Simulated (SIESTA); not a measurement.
Cu3Pt:

```
Pt Cu
1.0
     3.71000    0.00000    0.00000
     0.00000    3.71000    0.00000
     0.00000    0.00000    3.71000
Pt Cu
1 3
Direct
  0.00000 0.00000 0.00000
  0.50000 0.50000 0.00000
  0.50000 0.00000 0.50000
  0.00000 0.50000 0.50000
```

| Item | Value |
| --- | --- |
| Program | SIESTA 5.4.2 |
| Task | single point |
| Functional | PBE |
| Potentials or basis | PseudoDojo 0.4 standard (PBE files) |
| Basis | DZP (energy shift 0.003 Ry; two zetas on semicore shells) |
| Grid cutoff | 800 Ry |
| Energy shift | 0.003 Ry |
| k mesh | 7 × 7 × 7 |
| Occupations | fermi-dirac, width 0.05 eV |
| Spin | no spin polarisation |

On this cell: pressure 3.0 GPa; largest force zero by symmetry; band gap on the k mesh none (metal or under the smearing width).

The same run follows on a disturbed copy (atoms moved at random, drawn with an rms of 0.05 Å):

```
Pt Cu
1.0
     3.71000    0.00000    0.00000
     0.00000    3.71000    0.00000
     0.00000    0.00000    3.71000
Pt Cu
1 3
Direct
  0.00871 0.99377 0.99237
  0.50309 0.50431 0.00551
  0.48735 0.00597 0.50376
  0.01087 0.50493 0.52404
```

Problem. What changes?

Solution. The energy (extrapolated to zero smearing) moves by +24.9 meV/atom; pressure 4.4 GPa; largest force 1.337 eV/Å; band gap on the k mesh none (metal or under the smearing width).

Forces in eV/Å, atoms in the order of the input:
```
Pt  -0.658  0.526  1.038
Cu   0.250 -0.235  0.201
Cu   0.742 -0.010 -0.305
Cu  -0.333 -0.279 -0.933
```

Stress tensor (GPa, compression positive):
```
 4.05 -0.10 -0.43
-0.10  4.71  0.59
-0.43  0.59  4.54
```

Caveats: short orbitals over semicore shells can move pressures by several GPa; the basis of atomic orbitals isn't converged, which shifts pressures, moduli and gaps.

Of two timed runs behind this (PBE single point; inputs of 4 atoms), the shorter took 87 s of wall time and the longer 89 s, on one thread of Arm Neoverse V1. Launch command of the longer: `siesta < Cu3Pt.fdf > Cu3Pt.out 2>&1`. The hosts were shared with other jobs, which can slow a run.
